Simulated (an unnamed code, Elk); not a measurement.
Band table of MgS

```
Mg S
1.0
    -0.02602    2.58864    2.58864
     2.58864   -0.02602    2.58864
     2.58864    2.58864   -0.02602
Mg S
1 1
Direct
  0.00000 0.00000 0.00000
  0.50000 0.50000 0.50000
```

Atoms are numbered in the order listed.

The cell is COD entry 9008672, as deposited and not checked against the literature; nothing was relaxed. The listed cell was then made from it by scaling, straining or moving an atom.

The calculation used DFT, PBE, all-electron APW+lo, Dirac cores, scalar-relativistic bands in Elk 11.2.3 with local patches.

Settings: a Γ-centred 8×8×8 k mesh, Fermi–Dirac smearing of 0.0272 eV, R·Kmax = 8 on the mean sphere radius, lmax = 10, no spin polarisation; local orbitals for empty d or f shells were added to the species files; the unnamed code's LAPW agrees with Elk's plain run of this crystal within 0.15 eV in the gap (where the two part, Elk's levels and gaps are left out).

Path points, in fractions of the reciprocal vectors: Γ (0.000, 0.000, 0.000), T (0.500, 0.500, 0.500), H2 (0.253, 0.500, 0.747), H0 (-0.253, 0.253, 0.500), L (0.000, 0.000, 0.500), S0 (-0.376, 0.000, 0.376), S2 (0.000, 0.376, 0.624), F (0.000, 0.500, 0.500). Levels in eV from the valence-band top; bands 5 to 14, counted from the lowest band of the run. The gap is 2.70 eV, indirect from Γ to F (0, 0.5, 0.5).

```
# k(1/Å) point b5 b6 b7 b8 b9 b10 b11 b12 b13 b14
0.000 Γ -12.75 -0.13 -0.13 0.00 3.63 7.75 7.75 8.01 10.18 10.18
0.176 - -12.68 -0.53 -0.18 -0.18 4.05 7.79 7.89 7.89 9.80 9.80
0.352 - -12.48 -1.63 -0.31 -0.31 4.68 7.67 8.02 8.02 9.48 9.48
0.528 - -12.18 -2.82 -0.47 -0.47 4.80 7.62 7.62 8.31 10.13 10.13
0.704 - -11.82 -3.86 -0.61 -0.61 4.61 7.13 7.13 9.35 11.37 11.37
0.880 - -11.52 -4.59 -0.71 -0.71 4.43 6.80 6.80 9.95 11.73 12.90
1.056 T -11.40 -4.86 -0.75 -0.75 4.36 6.69 6.69 10.03 12.14 14.18
1.225 - -11.37 -4.78 -1.10 -0.83 4.74 6.30 6.93 10.35 11.90 13.67
1.393 - -11.28 -4.53 -1.84 -1.08 5.51 5.66 7.68 9.91 12.60 12.66
1.561 - -11.17 -4.14 -2.59 -1.52 5.25 6.24 8.62 8.98 12.03 13.61
1.729 - -11.07 -3.65 -3.11 -2.08 5.12 6.97 8.23 8.72 12.75 14.19
1.897 H2 -11.03 -3.31 -3.30 -2.44 5.16 7.73 7.88 8.08 14.17 14.40
2.071 - -11.05 -3.61 -3.19 -2.07 4.75 6.87 8.48 9.02 13.30 14.11
2.244 - -11.08 -3.77 -3.27 -1.49 4.00 6.52 9.41 9.91 12.07 13.52
2.417 - -11.08 -3.77 -3.27 -1.49 4.00 6.52 9.41 9.91 12.07 13.52
2.591 - -11.05 -3.61 -3.19 -2.07 4.75 6.87 8.48 9.02 13.30 14.11
2.764 H0 -11.03 -3.31 -3.30 -2.44 5.16 7.73 7.88 8.08 14.17 14.40
2.936 - -11.08 -3.67 -3.12 -2.05 5.21 7.27 8.08 8.50 12.86 14.26
3.107 - -11.19 -4.18 -2.59 -1.47 5.36 6.52 8.67 8.76 11.87 13.73
3.279 - -11.32 -4.58 -1.83 -0.99 5.74 5.76 7.85 9.68 12.39 12.73
3.451 - -11.42 -4.84 -1.06 -0.71 4.91 6.39 7.14 10.28 11.91 13.50
3.622 L -11.45 -4.93 -0.69 -0.62 4.49 6.78 6.91 10.07 12.08 13.95
3.831 - -11.62 -4.55 -0.65 -0.57 4.58 6.94 7.07 9.85 11.64 12.41
4.039 - -11.99 -3.56 -0.52 -0.43 4.81 7.39 7.51 8.81 10.72 10.97
4.248 - -12.38 -2.22 -0.35 -0.25 4.87 7.69 7.95 8.09 9.59 9.77
4.456 - -12.66 -0.84 -0.20 -0.08 4.21 7.54 7.94 8.16 9.70 9.75
4.665 Γ -12.75 -0.13 -0.13 0.00 3.63 7.75 7.75 8.01 10.18 10.18
4.878 - -12.65 -0.82 -0.29 -0.05 4.26 7.44 8.00 8.21 9.42 9.99
5.091 - -12.37 -2.06 -0.82 -0.15 5.33 7.10 8.02 8.42 8.58 10.61
5.304 - -11.95 -3.14 -1.59 -0.36 6.16 7.19 7.21 7.89 9.38 12.72
5.517 - -11.53 -3.79 -2.44 -0.68 5.64 7.51 7.76 7.99 10.48 13.94
5.730 - -11.22 -3.84 -3.20 -1.06 4.68 7.80 8.51 8.85 11.73 11.97
5.943 S0 -11.08 -3.79 -3.28 -1.40 3.87 6.48 9.62 10.06 11.82 13.40
6.131 - -11.10 -3.76 -3.23 -1.60 4.50 7.00 8.74 9.25 12.20 13.58
6.318 - -11.11 -3.81 -3.00 -1.89 5.23 7.06 8.23 8.65 12.45 14.15
6.505 - -11.10 -3.76 -3.23 -1.60 4.50 7.00 8.74 9.25 12.20 13.58
6.692 S2 -11.08 -3.79 -3.28 -1.40 3.87 6.48 9.62 10.06 11.82 13.40
6.832 - -11.07 -4.05 -2.68 -1.56 3.39 5.34 10.55 10.92 12.44 14.39
6.972 - -11.07 -4.22 -2.10 -1.67 2.93 4.56 11.53 11.76 13.05 14.38
7.112 F -11.08 -4.27 -1.83 -1.70 2.70 4.31 11.93 12.57 13.32 13.37
```

Wall-clock with 2 atoms in the input: unnamed code, 5.9 s, on one thread of Arm Neoverse N1 or Intel Xeon Platinum 8375C (Ice Lake), where recorded. Time covers all that its run computed. Some hosts were shared with other jobs. The unnamed code was a development build.
